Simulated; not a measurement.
The system is LaBi.

```
Bi La
1.0
     0.00000    3.28250    3.28250
     3.28250    0.00000    3.28250
     3.28250    3.28250    0.00000
Bi La
1 1
Cartesian
  3.2825 3.2825 3.2825
  0.0000 0.0000 0.0000
```

Base run:

| Quantity | Value |
| --- | --- |
| Program | unnamed code |
| Functional | r2SCAN |
| Potentials or basis | built-in PAW |
| Cutoff | 500 eV (not typed: the program's choice for these potentials) |
| k mesh | 5 × 5 × 5 |
| Occupations | fermi-dirac, width 0.05 eV |
| Spin | spin-orbit coupling, no magnetisation |

Its results: band gap on the k mesh none (metal or under the smearing width); pressure 2.0 GPa.

Problem. After a change of settings the same cell gave: band gap on the k mesh none (metal or under the smearing width); pressure -0.5 GPa. Which change was it?
A. functional from r2SCAN to HSE06; cutoff from 500 eV (not typed: the program's choice for these potentials) to 420 eV (not typed: the program's choice for these potentials); k mesh from 5 × 5 × 5 to 3 × 3 × 3
B. functional from r2SCAN to PBEsol; cutoff from 500 eV (not typed: the program's choice for these potentials) to 420 eV (not typed: the program's choice for these potentials)
C. k mesh from 5 × 5 × 5 to 7 × 7 × 7; spin from spin-orbit coupling, no magnetisation to no spin polarisation; potential files from those of the base run to others of the same set

Solution. B.

Caveats: the PAW data sets come from PBE, with cores solved anew for the run's functional, which leaves a small shift of forces and pressure; the magnetic or orbital state may not be the lowest (some runs).

Runs at the PBE level aren't shown here.

Wall time of the runs with 2 atoms in the input: r2SCAN band structure, 10 s; PBEsol band structure with spin-orbit coupling, 53 s; HSE06 single point with spin-orbit coupling, 66 s; r2SCAN band structure with spin-orbit coupling, 86 s. They ran on 2 threads of Arm Neoverse V1. Launch command: `dft run input.yaml --threads 2 --pin off --max-ram 5632MiB --backend cpu --events-out ev --progress --plain --runs-dir out`. Each time covers all that its run computed. The hosts were shared with other jobs. The program was a development build.
